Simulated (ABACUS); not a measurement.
## FeB2 under changes of volume

One of the cells (8.123 Å³/atom); the others are scaled copies at fixed shape and fractional positions:

```
CELL_PARAMETERS angstrom
3.04500 0.00000 0.00000
-1.52250 2.63705 0.00000
0.00000 0.00000 3.03500
ATOMIC_POSITIONS crystal
Fe 0.00000 0.00000 0.00000
B 0.66667 0.33333 0.50000
B 0.33333 0.66667 0.50000
```

| Item | Value |
| --- | --- |
| Program | ABACUS 3.10.1 |
| Functional | PBE |
| Potentials or basis | PseudoDojo NC SR 0.4.1 PBE standard |
| Cutoff | 1225 eV |
| Density cutoff | 4898 eV |
| Basis | plane waves |
| k mesh | 10 × 10 × 9 |
| Occupations | fermi-dirac, width 0.05 eV |
| Spin | collinear spin, ferromagnetic start |
| Starting moments | [3.0, 0.0, 0.0] μB |

| volume (Å³/atom) | energy over the lowest point (meV/atom) | pressure (GPa) | moment (μB per cell) |
| --- | --- | --- | --- |
| 7.636 | 0.47 | 1.5 | 2.19 |
| 7.799 | 0.00 | -1.8 | 2.39 |
| 7.961 | 3.32 | -5.5 | 2.49 |
| 8.123 | 10.54 | -9.1 | 2.57 |
| 8.286 | ? | ? | ? |
| 8.448 | 35.60 | -15.4 | 2.71 |
| 8.611 | 52.66 | -18.0 | 2.79 |

Question: What does the run at 8.286 Å³/atom give?

Answer: Energy over the lowest point 21.37 meV/atom; pressure -12.4 GPa; moment 2.64 μB per cell.

Worked out: A Birch-Murnaghan fit of order 3 (a polynomial in V^(-2/3)) to the other rows has its minimum at 7.74 Å³/atom with B0 = V·E''(V) = 197 GPa (rough, since the energies scatter) at fixed shape and positions, which overstates the stiffness. It gives 21.46 meV/atom at 8.286 Å³/atom, against the run's 21.37, and -dE/dV = -12.3 GPa, against -12.4. A parabola through the other rows of the moment, of slope 0.45 μB per Å³/atom there, gives 2.67 μB, against the run's 2.64.

Energies are extrapolated to zero smearing.

Caveats: a cell with one magnetic atom can't hold antiferromagnetic order, which such compounds often take.

Cost: 7 timed runs behind this (PBE equation of state; inputs of 3 atoms) took 33 to 38 s of wall time each (median 33 s), on 4 MPI ranks of Intel Xeon Platinum 8175M (Skylake/Cascade Lake). Launch command: `OMP_NUM_THREADS=1 mpirun -np 4 abacus > log`. The hosts were shared with other jobs, which can slow a run.
